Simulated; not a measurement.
## Strain and the gap of SiO₂ (P3_121)

SiO₂ (P3_121) from a database structure, relaxed with r2SCAN. It is trigonal, P3_121 (No. 152); a = 4.920 Å, c = 5.415 Å in the conventional setting, 12.61 Å³ an atom. Si is surrounded by 4 O at 1.61–1.62 Å; O is surrounded by 2 Si at 1.61–1.62 Å.

The axes x, y and z are those of this cell:
```
Si O
1.0
     4.91955    0.00000    0.00000
    -2.45977    4.26045    0.00000
     0.00000    0.00000    5.41495
Si O
3 6
Direct
  0.53111 0.53111 0.00000
  0.00000 0.46889 0.66667
  0.46889 0.00000 0.33333
  0.26918 0.41312 0.78442
  0.58688 0.85607 0.11775
  0.14393 0.73082 0.45109
  0.41312 0.26918 0.21558
  0.73082 0.14393 0.54891
  0.85607 0.58688 0.88225
```

Unstrained: With PBE the valence top lies at K and the conduction bottom at Γ, 5.946 eV higher; the smallest vertical gap, at Γ–A (0.10 of the way from Γ), is 6.232 eV. r2SCAN gives an indirect gap of 6.601 eV, from K to Γ; the least direct gap is 6.886 eV at Γ–A (0.10 of the way from Γ). With HSE06 the valence top lies at K and the conduction bottom at Γ, 7.785 eV higher; the smallest vertical gap, at Γ–A (0.10 of the way from Γ), is 8.081 eV. Meshes: PBE 6×6×6, r2SCAN 6×6×6, HSE06 6×6×4. Strains are changes of length per length. After each strain the atoms were relaxed again with r2SCAN within the symmetry that the strain leaves, so tilts or polar shifts that break it weren't tested; points keep the names that they have in the unstrained zone. Calculated for a static, non-magnetic cell.

Changes of the least gap in eV (an overlap counts as a negative gap):
```csv
strain,volume change (%),space group,PBE,r2SCAN,HSE06,"energy rise, r2SCAN (meV/atom)"
isotropic -3.0 % on every length,-8.7,P3_121,+0.286,+0.333,+0.326,14.5
isotropic -2.0 % on every length,-5.9,P3_121,+0.186,+0.218,+0.213,6.2
isotropic -1.0 % on every length,-3.0,P3_121,+0.091,+0.107,+0.104,1.5
isotropic +1.0 % on every length,+3.0,P3_121,-0.086,-0.103,-0.100,1.2
isotropic +2.0 % on every length,+6.1,P3_121,-0.175,-0.211,-0.202,4.8
isotropic +3.0 % on every length,+9.3,P3_121,-0.290,-0.343,-0.331,10.5
```

Isotropic -3.0 % on every length. HSE06: the gap goes from 7.785 to 8.111 eV (+0.326 eV). Stress change with r2SCAN, compression positive: xx +4.24, yy +4.24, zz +5.43 GPa. For HSE06, dE_g/d ln V = -3.6 eV over this step.

Isotropic -2.0 % on every length. HSE06: the gap goes from 7.785 to 7.998 eV (+0.213 eV). Stress change with r2SCAN, compression positive: xx +2.58, yy +2.58, zz +3.25 GPa. For HSE06, dE_g/d ln V = -3.5 eV over this step.

Isotropic -1.0 % on every length. HSE06: the gap goes from 7.785 to 7.889 eV (+0.104 eV). Stress change with r2SCAN, compression positive: xx +1.18, yy +1.18, zz +1.46 GPa. For HSE06, dE_g/d ln V = -3.4 eV over this step.

Isotropic +1.0 % on every length. HSE06: the gap goes from 7.785 to 7.685 eV (-0.100 eV). Stress change with r2SCAN, compression positive: xx -1.00, yy -1.00, zz -1.21 GPa. For HSE06, dE_g/d ln V = -3.4 eV over this step.

Isotropic +2.0 % on every length. HSE06: the gap goes from 7.785 to 7.583 eV (-0.202 eV); the edges move from K → Γ to M → Γ. Stress change with r2SCAN, compression positive: xx -1.80, yy -1.80, zz -2.18 GPa.

Isotropic +3.0 % on every length. HSE06: the gap goes from 7.785 to 7.454 eV (-0.331 eV); the edges go from K → Γ to Γ–A (0.81) → Γ. Stress change with r2SCAN, compression positive: xx -2.37, yy -2.37, zz -2.91 GPa.

Where an edge lies off the special points, it is a point of the mesh or the k point where a search put PBE's edge or least direct gap, reused for the other functionals, whose own edges may lie a little apart.

The meshes of the hybrids are coarse, so their gaps aren't converged to the digits shown.

Wall-clock times with 9 atoms in the input: PBE single point (7 runs), 4.1 to 6.3 s each on 2 threads; r2SCAN single point (7 runs), 10 to 13 s each on 2 threads; HSE06 single point (7 runs), 53 to 88 s each on one NVIDIA H100 GPU, with 2 threads. They ran on 2 threads of AMD EPYC 7R13 (Zen 3), plus one NVIDIA H100 GPU for 7 of the runs. Each time covers all that its run computed. The hosts were shared with other jobs. The program was a development build.
